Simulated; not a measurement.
Debugging a breakdown of dispersion, smearing and cutoff terms of HgTe, space group Cmcm (unnamed code through its Python package).

The script, `run_terms.py`:
```python
"""Dispersion, smearing and cutoff parts of the energy of HgTe."""

import dft

SETTINGS = {
    "filling": "fixed",
    "kmesh": (4, 4, 4),
}


def main() -> None:
    lattice = dft.Lattice.of(
        (2.992518, -3.466929, 0.0),
        (2.992518, 3.466929, 0.0),
        (0.0, 0.0, 5.798157),
    )
    sites = [
        ("Hg", (0.34305, 0.65695, 0.75)),
        ("Hg", (0.65695, 0.34305, 0.25)),
        ("Te", (0.784809, 0.215191, 0.75)),
        ("Te", (0.215191, 0.784809, 0.25)),
    ]
    structure = dft.Crystal(lattice=lattice)
    for symbol, position in sites:
        structure = structure.atom(symbol, position)

    calculation = (
        structure.calculation()
        .occupations(SETTINGS["filling"])
        .kpoints(mesh=SETTINGS["kmesh"])
    )
    with_term = calculation.functional("pbesol", dispersion="d3bj").basis(420).cutoff_correction(670).run(threads=1, pin="off").report
    without = calculation.functional("pbesol").basis(420).run(threads=1, pin="off").report
    finer = calculation.functional("pbesol").basis(670).run(threads=1, pin="off").report
    removed = dft.free_energy_without(with_term, dft.EnergyTerm.DISPERSION)
    print(f"dispersion term            {with_term['components']['e_disp']:.5f} eV")
    print(f"F less dispersion          {removed:.5f} eV, run without it {without['free_energy_ev']:.5f} eV")
    print(f"F less smearing term       {dft.free_energy_without(without, dft.EnergyTerm.SMEARING):.5f} eV")
    print(f"estimated gain to 670 eV   {with_term['cutoff_correction']['energy_ev']:.5f} eV, found {finer['free_energy_ev'] - without['free_energy_ev']:.5f} eV")


if __name__ == "__main__":
    main()
```

Output of `python run_terms.py`:
```text
RunWarning: iter 1: σ=0 fill of 36 bands saw a band overlap (occupied 10.4514 eV > unoccupied 8.3637 eV) — on an unconverged iterate often a transient of an unconverged empty band; one that stands at the close is told there (band_overlap_at_count); if the run fails to converge, the spectrum is likely genuinely metallic at σ=0 — use a smearing of finite width or the tetrahedron method (which not every kind of run takes: see the entry of scf.occupations.method in the input reference), with at [...]
RunWarning: the bands overlap at the fill by count (36 filled at each k-point of a channel): the highest filled level, 10.445798 eV at k-index 11, stands 2.0801 eV over the lowest empty one, 8.365738 eV at k-index 18, so that a fill of the lowest levels lies lower and no gap is reported. A metal, or a carrier in a host's bands, wants a smearing of finite width or the tetrahedron method (`scf.occupations.method`). A defect's level that its images broaden is meant whole, and this fill is then the [...]
dispersion term            -1.56759 eV
F less dispersion          -41138.80961 eV, run without it -41138.80961 eV
F less smearing term       -41138.80961 eV
estimated gain to 670 eV   -0.00542 eV, found -0.00541 eV
```
(Warnings from the package without file and line, shortened, repeats left out.)

The script ran to its end, but the result can't be trusted. Why?

The fault: fixed occupations, though the bands overlap at this level of theory. The correction:

`run_terms.py`:
```python
"""Dispersion, smearing and cutoff parts of the energy of HgTe."""

import dft

SETTINGS = {
    "filling": "fermi_dirac",
    "sigma": 0.05,
    "kmesh": (4, 4, 4),
}


def main() -> None:
    lattice = dft.Lattice.of(
        (2.992518, -3.466929, 0.0),
        (2.992518, 3.466929, 0.0),
        (0.0, 0.0, 5.798157),
    )
    sites = [
        ("Hg", (0.34305, 0.65695, 0.75)),
        ("Hg", (0.65695, 0.34305, 0.25)),
        ("Te", (0.784809, 0.215191, 0.75)),
        ("Te", (0.215191, 0.784809, 0.25)),
    ]
    structure = dft.Crystal(lattice=lattice)
    for symbol, position in sites:
        structure = structure.atom(symbol, position)

    calculation = (
        structure.calculation()
        .occupations(SETTINGS["filling"], width=SETTINGS["sigma"])
        .kpoints(mesh=SETTINGS["kmesh"])
    )
    with_term = calculation.functional("pbesol", dispersion="d3bj").basis(420).cutoff_correction(670).run(threads=1, pin="off").report
    without = calculation.functional("pbesol").basis(420).run(threads=1, pin="off").report
    finer = calculation.functional("pbesol").basis(670).run(threads=1, pin="off").report
    removed = dft.free_energy_without(with_term, dft.EnergyTerm.DISPERSION)
    print(f"dispersion term            {with_term['components']['e_disp']:.5f} eV")
    print(f"F less dispersion          {removed:.5f} eV, run without it {without['free_energy_ev']:.5f} eV")
    print(f"F less smearing term       {dft.free_energy_without(without, dft.EnergyTerm.SMEARING):.5f} eV")
    print(f"estimated gain to 670 eV   {with_term['cutoff_correction']['energy_ev']:.5f} eV, found {finer['free_energy_ev'] - without['free_energy_ev']:.5f} eV")


if __name__ == "__main__":
    main()
```

After the fix:

Output of `python run_terms.py`:
```text
dispersion term            -1.56759 eV
F less dispersion          -41139.06470 eV, run without it -41139.06470 eV
F less smearing term       -41139.04988 eV
estimated gain to 670 eV   -0.00541 eV, found -0.00540 eV
```

Reading the output:
- Absolute energies stand on the zero of these potentials, so only differences at equal settings mean something. A total without «per atom» is that of the cell as typed.
- Dispersion corrections can be off by several per cent in the lattices of metals, and by several GPa in the pressure at a fixed cell.
- For a metal this k-point mesh is coarse: on a finer one energies can move by several to tens of meV an atom and pressures by half a GPa or more, differences at one mesh by less.
- Spin-orbit coupling, which matters for elements this heavy, is left out.
- The structure comes from a database of computed cells and needn't be a stable or known phase.
- The whole script took 17 s on 1 thread of Arm Neoverse V1 (shared host), peak memory 0.56 GiB.
